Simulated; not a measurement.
**ScTe: relaxed-ion elastic tensor**

All numbers below come from DFT PBE, scalar-relativistic, plane waves, PAW. Cutoff 420 eV, 12×12×8 k-points (Γ-centred), Fermi-Dirac smearing of 0.15 eV. No spin polarisation.

Relaxed structure:
```
Sc Te
1.0
     4.12302    0.00000    0.00000
    -2.06151    3.57064    0.00000
     0.00000    0.00000    7.01346
Sc Te
2 2
Cartesian
  0.0000 0.0000 0.0000
  0.0000 0.0000 3.5067
  0.0000 2.3804 1.7534
  2.0615 1.1902 5.2601
```

It was relaxed at this level from a cell as deposited in COD. In a metal, frequencies and elastic constants depend on the k mesh and the smearing, soft modes and shear constants most. Spin–orbit coupling is left out, which matters for heavy elements.

Task: Give the relaxed-ion elastic constants (GPa, Voigt order xx yy zz yz xz xy, on the Cartesian axes of the cell above).

Result:
```
85.0 34.0 58.3  0.0  0.0  0.0
34.0 85.0 58.3  0.0  0.0  0.0
58.3 58.3 95.8  0.0  0.0  0.0
 0.0  0.0  0.0 58.7  0.0  0.0
 0.0  0.0  0.0  0.0 58.7  0.0
 0.0  0.0  0.0  0.0  0.0 25.5
```

Task: Is the crystal stable against homogeneous strain?

Result: Yes: the least eigenvalue of the tensor is 24.1 GPa.

Task: And the moduli of a polycrystal (Hill averages)?

Result: B = 61 GPa, G = 31 GPa, E = 80 GPa, ν = 0.28.

Timing: the PBE elastic-constant run behind this (4 atoms in its input) took 6.8 min of wall time on one thread of AMD EPYC 9R45 (Zen 5), with a peak memory of 1.2 GiB. The command was `dft run input.yaml --threads 1 --pin off --max-ram 2560MiB --backend cpu --events-out ev --progress --plain --runs-dir out`. The host was shared, and the program was a development build.
